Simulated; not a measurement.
## Ti3Hg, settings compared

Launch command:

```bash
dft run input.yaml --threads 1 --pin off --max-ram 2560MiB --backend cpu --events-out ev --progress --plain --runs-dir out
```

Input:

```yaml
crystal:
  lattice:
    - [5.15765, 0.0, 0.0]
    - [0.0, 5.15765, 0.0]
    - [0.0, 0.0, 5.15765]
  atoms:
    - { symbol: Ti, position: [0.25, 0.0, 0.5] }
    - { symbol: Ti, position: [0.5, 0.75, 0.0] }
    - { symbol: Ti, position: [0.75, 0.0, 0.5] }
    - { symbol: Ti, position: [0.5, 0.25, 0.0] }
    - { symbol: Ti, position: [0.0, 0.5, 0.75] }
    - { symbol: Ti, position: [0.0, 0.5, 0.25] }
    - { symbol: Hg, position: [0.0, 0.0, 0.0] }
    - { symbol: Hg, position: [0.5, 0.5, 0.5] }
  symmetry: { tolerance: 0.0003 }
kpoints:
  mp_grid: { grid: [4, 4, 4], shift: [0, 0, 0] }
magnetization:
  spin_polarized: false
scf:
  occupations: { method: fermi_dirac }
hamiltonian:
  pseudopotentials: { kind: paw }
  xc: pbe
basis:
  ecutwfc: 420
output:
  forces: true
  stress: true
  eigenvalues: true
```

Origin of the cell: a database entry, scaled a little.

The smearing width isn't typed, so it takes its default of 0.1 eV.

Output of this run (shortened):

```
Pseudopotentials: kind: paw
Pseudopotential: Ti, paw, valence charge 12, recommended cutoff 420 eV (normal), Ti.paw
Pseudopotential: Hg, paw, valence charge 20, recommended cutoff 420 eV (normal), Hg.paw
Functional definition: PBE
  exchange = pbe_x(kappa = kappa, mu = beta*pi^2/3)
  correlation = pbe_c(beta = beta)
Crystal: 8 atoms, lattice volume = 137.200 Å³
Basis set: ecut = 420 eV, 2721 PW (Γ), exchange–correlation on 72×72×72 points (8 copies of the dense FFT grid, shifted against one another)
Bands: 68, of which v1, the nominal top of the filled ones, is band 56 counted from 1 (55 counted from 0)
Symmetry: 48 space group operations
Space group: Pm-3n (ITA 223), of the structure as read, at distance tolerance 1.5e-3 Å
k-points: 10 of 64
[… 4 lines left out …]
Initial density: superposition of atomic densities (neutral atoms: chi_scale 0, normalization atom), corrected by the library's trained network
Functional: x = pbe(κ = 0.804, μ = 0.219515), c = pbe(β = 0.066725)
SCF iter   1: F=—  HF=-42625.946100 eV  Δρ=3.07e-3  dr2=8.32e-3
SCF iter   2: F=—  HF=-42625.948799 eV  Δρ=1.86e-3  dr2=2.61e-3
SCF iter   3: F=—  HF=-42625.949754 eV  Δρ=4.48e-4  dr2=2.97e-4
SCF iter   4: F=—  HF=-42625.949721 eV  Δρ=1.30e-4  dr2=2.39e-5
SCF iter   5: F=—  HF=-42625.949529 eV  Δρ=2.92e-5  dr2=9.34e-7
SCF iter   6: F=-42625.949529 eV  HF=-42625.949529 eV  Δρ=7.27e-6  dr2=5.50e-8
SCF 1 converged in 6 iterations: F = -42625.949529 eV  dr2 = 5.50e-8
SCF converged after 6 iterations
Free energy (F): -42625.949529 eV
Harris-Foulkes:  -42625.949529 eV  (|F-HF|=1.08e-9)
Internal energy: -42625.695670 eV  (E = F + TS)
E sigma→0 (E₀):  -42625.822599 eV
Entropy (-TS):   -0.253859 eV (-31.732 meV/atom)
Fermi energy:    15.598161 eV
--- Per-component energies (eV) ---
  E_band       = -1554.570054
  E_kinetic    = 2849.076155
  E_local      = -9478.052805  (includes V_loc(G=0)·N_el)
  E_nonlocal   = 185.430701
  E_hartree    = 4027.105859
  E_xc         = -1032.662891
  E_vxc        = -1266.042278  (∫ρ·V_xc dr)
  E_paw        = -26168.891340  (= ΣΔE_a)
  E_vpaw       = -1899.207568  (= ΣTr[D̂ρ^β])
  E_aug_tail   = 0.002671  (compensation charges beyond the density's cutoff)
  E_ewald      = -13007.704020
  E_smearing   = -0.253859  (= −TS)
  Σ components = -42625.949529   (vs F -42625.949529, Δ=0.00e0)
--- Forces (eV/Å), atoms counted from 1 ---
  atom   1  Ti    -0.000000    -0.000000    -0.000000
  atom   2  Ti     0.000000    -0.000000     0.000000
  atom   3  Ti    -0.000000     0.000000     0.000000
  atom   4  Ti    -0.000000    -0.000000     0.000000
  atom   5  Ti    -0.000000     0.000000     0.000000
  atom   6  Ti    -0.000000     0.000000     0.000000
  atom   7  Hg     0.000000     0.000000     0.000000
  atom   8  Hg     0.000000    -0.000000     0.000000
  max |Σ_I F_I| component: 1.42e-17 eV/Å
--- Stress (GPa, compression-positive) ---
        2.802762       0.000000       0.000000
        0.000000       2.802762       0.000000
        0.000000       0.000000       2.802762
  P = ⅓ Tr σ = 2.8028 GPa (28.028 kbar)
```

The same input was run again with these changes:

1. `accuracy` default → medium; `basis.ecutwfc` 420 → "500 eV"
2. `scf.algorithm` default → density_mixing
3. `basis.ecutrho_ratio` default → 6; `scf.occupations.method` fermi_dirac → cold; `scf.occupations.width` default → 0.05
4. `scf.occupations` { method: fermi_dirac } → { method: fixed }; `scf.max_iter` default → 50

```tsv
run	end	SCF iterations	P (GPa)	max force component (eV/Å)	moment (μB)	ΔE(σ→0) (meV/atom)
base	converged	6	2.80	0.000	–	0
1	converged	6	2.79	0.000	–	-1.12
2	converged	6	2.80	0.000	–	0.00
3	converged	6	2.76	0.000	–	0.79
4	converged	7	3.17	0.000	–	9.38
```

Energies are compared only where functional, datasets, charge and starting cell are the same.

Not properties of the system: run 4 (fixed occupations whatever the gap).

Caveats of the base run: no moments, though an odd count or open d shells may carry them; no spin-orbit coupling, though heavy elements are present; the k mesh is coarse if the cell is a metal.

The base run ran for 5.7 s of wall time on 1 CPU thread(s) of a shared host, from the program's own first density.
